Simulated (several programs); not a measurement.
# Many methods on one cell: Ag3SI (Pm-3m)

A 5-atom cell of Ag3SI started from a crystallographic database, relaxed with r2SCAN in the unnamed code, was computed with several methods. The symmetry is Pm-3m (No. 221, cubic); a = 4.960 Å in the conventional setting, 24.41 Å³ an atom. Ag has 2 S at 2.48 Å and 4 I at 3.51 Å; S has 6 Ag at 2.48 Å; I has 12 Ag at 3.51 Å. Calculated for a static, non-magnetic cell.

```
Ag S I
1.0
     4.96007    0.00000    0.00000
     0.00000    4.96007    0.00000
     0.00000    0.00000    4.96007
Ag S I
3 1 1
Direct
  0.50000 0.50000 0.00000
  0.00000 0.50000 0.50000
  0.50000 0.00000 0.50000
  0.50000 0.50000 0.50000
  0.00000 0.00000 0.00000
```

Gaps and times are for a single point on this cell; volume and bulk modulus come from each method's own relaxation or energy curve at fixed shape. Times are rough, from shared hosts (AMD EPYC 7R13 Processor; Arm Neoverse V1; NVIDIA H100 80GB HBM3), and each method has its own mesh and cell size. The energy curve of GFN1-xTB (tblite) is jagged, so its SCF state, and with it the gap, is in doubt. A star marks a curve whose lowest point is an end point. GFN1-xTB (tblite), GFN2-xTB (tblite) treat a cluster of cells at its zone centre, which samples few k points: where these miss a band edge, the gap comes out too large for that reason alone. Gaps from k meshes are read at a limited set of points (mesh, symmetry points, PBE's band edges), so each method's own least gap may be somewhat smaller. xTB and the PM methods were fitted mostly to molecules, and can miss a solid's gap by electronvolts. Minimal bases can be far off for gaps. Times of the plane-wave rungs are withheld (a dash), since they come from other jobs, hosts and meshes; the meshes of hybrids and Hartree-Fock don't converge their gaps to the digits shown. GLLB-SC's gap includes the derivative discontinuity. d marks a direct gap, i an indirect one (no mark: not told apart), a dash a value that wasn't computed or didn't pass its checks.

| method | kind | gap (eV) | own volume (Å³/atom) | bulk modulus (GPa) | atoms computed | processor time |
| --- | --- | --- | --- | --- | --- | --- |
| PBEsol | semilocal | – | 23.08 | – | 5 | – |
| GFN1-xTB (tblite) | tight binding | 1.07 | – | – | cluster | – |
| light PBE (260 eV, its own mesh) | light plane-wave | 0.67 i | – | – | 5 | 1.8 s |
| GFN2-xTB (tblite) | tight binding | 2.56 | 25.33 | 41 | cluster | – |
| LDA | semilocal | 0.50 i | 22.16 | – | 5 | – |
| PBE | semilocal | 0.67 i | 24.90 | 45 | 5 | – |
| PBE/SZV (CP2K) | small basis | 0.89 i | 26.87* | – | 5 | – |
| PBE+SOC | semilocal | 0.49 i | – | – | 5 | – |
| r2SCAN | semilocal | 1.16 i | 24.41 | 51 | 5 | – |
| GLLB-SC (GPAW) | model potential | 1.43 | – | – | 5 | – |
| PBE/DZVP (CP2K) | small basis | 0.63 i | 25.26 | 43 | 5 | – |
| PBE0 | hybrid | 2.35 i | – | – | 5 | – |
| HSE06 | hybrid | 1.70 i | – | – | 5 | – |
| LC-ωPBE | hybrid | 6.56 i | – | – | 5 | – |
| DDH-PBE0 | hybrid | 1.48 i | – | – | 5 | – |

Against HSE06 (1.70 eV) the nearest gap at the points sampled is that of DDH-PBE0 (-0.22 eV) and the farthest that of LC-ωPBE (+4.87 eV). HSE06 is only a yardstick of convenience, and nearness to it can be luck.

Volumes against r2SCAN's: PBEsol -5.4 %, GFN2-xTB (tblite) +3.8 %, LDA -9.2 %, PBE +2.0 %, PBE/DZVP (CP2K) +3.5 %.

Runs without a result: PM7 (MOPAC) (single point, out of time).

Only the rows marked +SOC include spin-orbit coupling.
